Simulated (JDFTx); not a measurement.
Runs of JDFTx 1.7.0 (patched build) on SnS. Symmetry: Cmcm, No. 63, orthorhombic system. Conventional cell: a = 4.148 Å, b = 11.480 Å, c = 4.177 Å, α = 90.00°, β = 90.00°, γ = 90.00°. Sn (site symmetry m2m) is surrounded by 5 S at 2.63 to 2.96 Å. S (site symmetry m2m) is surrounded by 5 Sn at 2.63 to 2.96 Å. Measurements of this composition are mostly on another form, of space group No. 62.

```tsv
task	level	potentials or basis	cell	k mesh	band ratio of the Davidson solver	max SCF steps	SCF threshold on the energy	solver of the electrons	further solve for the empty bands	gap on the mesh (eV)	pressure (GPa)	relaxed volume (Å³/atom)	largest force (eV/Å)
single point	LDA	PseudoDojo-SR-LDA-0.4.1-standard	as given	4 × 4 × 4	-	100	1e-09 Ha	scf	yes	0.77	-5.7	-	(a)
relaxation of cell and atoms	LDA	PseudoDojo-SR-LDA-0.4.1-standard	relaxed	3 × 3 × 3	-	100	1e-09 Ha	scf	no	0.86	0.0	(b)	-
single point	BLYP	PseudoDojo-SR-PBE-0.5-standard	as given	4 × 4 × 4	-	100	1e-09 Ha	scf	yes	0.93	3.1	-	0.35
relaxation of cell and atoms	RPBE	PseudoDojo-SR-PBE-0.5-standard	relaxed	3 × 3 × 3	-	100	1e-09 Ha	scf	no	1.46	0.0	26.99	0.01
relaxation of cell and atoms	PBEsol	PseudoDojo-SR-PBEsol-0.4.1-standard	relaxed	3 × 3 × 3	-	100	1e-09 Ha	scf	no	0.93	0.0	23.26	-
```

Alike in all rows: no spin polarisation; cutoff (eV) 980; smearing fermi-dirac 0.05 eV; the mesh is coarse, so values aren't converged.

Problem. Estimate the missing entries.

Solution. (a) 0.58; (b) 22.55.

Caveats: some runs use coarse meshes; spin-orbit coupling is left out, which moves the levels of the heavy elements; the plane waves are those of the starting cell, so after so large a change of volume the result is rough (some runs); an odd mesh through Γ misses points on the zone boundary, where band edges often lie (some runs); the cell was measured hot, at 905 K (some runs); the potentials were made for another functional, which shifts forces and pressure (some runs); the empty levels aren't tightly converged (some runs).

A k mesh can miss the band edges, and the runs leave out spin-orbit coupling on Sn.

Runs at the PBE level aren't shown here.

Wall time of the runs with 4 atoms in the input: LDA single point, 3.8 min; BLYP single point, 4.5 min; LDA cell relaxation, 10 min; PBEsol cell relaxation, 10 min; RPBE cell relaxation, 20 min. They ran on one thread of Arm Neoverse V1 or Arm Neoverse V2. Launch command: `jdftx -c 1 -i SnS.in -o SnS.out`. Each time covers all that its run computed. The hosts were shared with other jobs.
